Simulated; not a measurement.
## Does relaxation matter for the field gradients of VO2?

Start: a COD entry.

Space group Pnma (No. 62); a = 9.3900, b = 2.9300, c = 4.8900 Å.

| site | Wyckoff | site symmetry | x | y | z |
| --- | --- | --- | --- | --- | --- |
| V | 4c | .m. | 0.1430 | 0.2500 | 0.0880 |
| O5 | 4c | .m. | 0.7650 | 0.2500 | 0.1060 |
| O9 | 4c | .m. | 0.9870 | 0.2500 | 0.7730 |

One atom of each set is listed.

Method: Kohn–Sham DFT, PBE, plane waves and PAW, scalar-relativistic, collinear spin, 420 eV cutoff, Γ-centred 4×12×8 k-points, Fermi–Dirac smearing 0.05 eV. Start moments as typed (μB): 1 on each V, none on the rest.

The largest force at the start is 2.6 eV/Å. Relaxing the ions at fixed cell moves them by 0.211 Å at most (atom 11, O) and 0.169 Å rms. End positions:

V (0.1391, 0.2500, 0.0768)
O5 (0.7703, 0.2500, 0.1440)
O9 (0.9690, 0.2500, 0.7987)

```tsv
site	moved (Å)	first shell before	first shell after	V_zz before (10²¹ V/m²)	η before
V	0.066	6 O at 1.88–2.13 Å	6 O at 1.84–2.10 Å	0.96	0.29
O5	0.192	3 V at 1.88–1.95 Å	3 V at 1.84–2.01 Å	-2.34	0.51
O9	0.211	3 V at 2.02–2.13 Å	3 V at 1.88–2.10 Å	-0.85	0.44
```

Q: What are V_zz and η after the relaxation?

A: 

```tsv
site	V_zz after	η after	change of V_zz
V	2.74	0.11	+1.78
O5	-2.28	0.14	+0.06
O9	-1.24	0.73	-0.39
```

The largest change of V_zz is on V, from 0.96 to 2.74. In per cent, |V_zz| changes by -3 on O (all sites that start above 2). Where |V_zz| stays above 0.1 and the axes keep their order, η moves most on O5, from 0.51 to 0.14. On V V_xx and V_yy change places (or their axes turn by over 50°), so the two values of η hide a larger change.

With no gap above 0.1 eV, as in a metal, the gradients converge slowly in k; expect changes of a tenth or more on a denser mesh. Semilocal functionals can leave a metal where correlation in the d or f shell opens a gap in the real compound, and that would change the values at and beside V. All moments are parallel here, as the start or the cell imposes; many such compounds order antiparallel, where fields and spin densities carried over to other atoms largely cancel. The magnetic order is the one that the run reached from its start moments, not necessarily the measured one.
Before: The program didn't check the stability of this electronic state in full, so a lower one may lie near.
After: At this cell the principal stresses reach 7 GPa in size with PBE, which can matter for small gradients.

Run times: of two timed runs behind this (inputs of 12 atoms), the shorter took 57 s of wall time and the longer 3.7 min, on 4 threads of Arm Neoverse V1. Launch command: `dft run input.yaml --threads 4 --pin off --max-ram 8192MiB --backend cpu --events-out ev --progress --plain --runs-dir out`. The hosts were shared with other jobs. The program was a development build.
